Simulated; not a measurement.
## SnSb (Stistaite) under changes of volume

One of the cells (28.704 Å³/atom); the others are scaled copies at fixed shape and fractional positions:

```xyz
2
Lattice="2.1534 1.2433 3.5737 -2.1534 1.2433 3.5737 0.0000 -2.4865 3.5737" Properties=species:S:1:pos:R:3 pbc="T T T"
Sb    0.0000    0.0000    5.3606
Sn    0.0000    0.0000    0.0000
```

```yaml
Program: an electronic-structure code
Functional: PBE
Potentials_or_basis: all-electron LAPW, scalar-relativistic
Cutoff: 219 eV (chosen from the basis error)
Basis_error_allowed: 0.0005 eV/atom
k_mesh: 8 × 8 × 8
Occupations: fermi-dirac, width 0.05 eV
Spin: no spin polarisation
```

```tsv
volume (Å³/atom)	energy over the lowest point (meV/atom)	pressure (GPa)
26.982	44.89	6.0
27.556	?	?
28.130	13.11	3.0
28.704	4.70	1.8
29.278	0.49	0.7
29.852	0.00	-0.3
30.426	2.82	-1.2
```

**Question.** What does the run at 27.556 Å³/atom give?

**Answer.** Energy over the lowest point 26.31 meV/atom; pressure 4.4 GPa.

Worked out: A Birch-Murnaghan fit of order 3 (a polynomial in V^(-2/3)) to the other rows has its minimum at 29.64 Å³/atom with B0 = V·E''(V) = 50 GPa and B' = 5.4 at fixed shape and positions, which overstates the stiffness. It gives 26.30 meV/atom at 27.556 Å³/atom, against the run's 26.31, and -dE/dV = 4.4 GPa, against 4.4.

Energies are extrapolated to zero smearing.

Cost: 6 timed runs behind this (PBE single point; inputs of 2 atoms) took 20 to 23 s of wall time each (median 21 s), on one thread of Arm Neoverse V2. Launch command: `dft run input.yaml --threads 1 --pin off --max-ram 2560MiB --backend cpu --events-out ev --progress --plain --runs-dir out`. The hosts were shared, so the times are rough. The program was a development build.
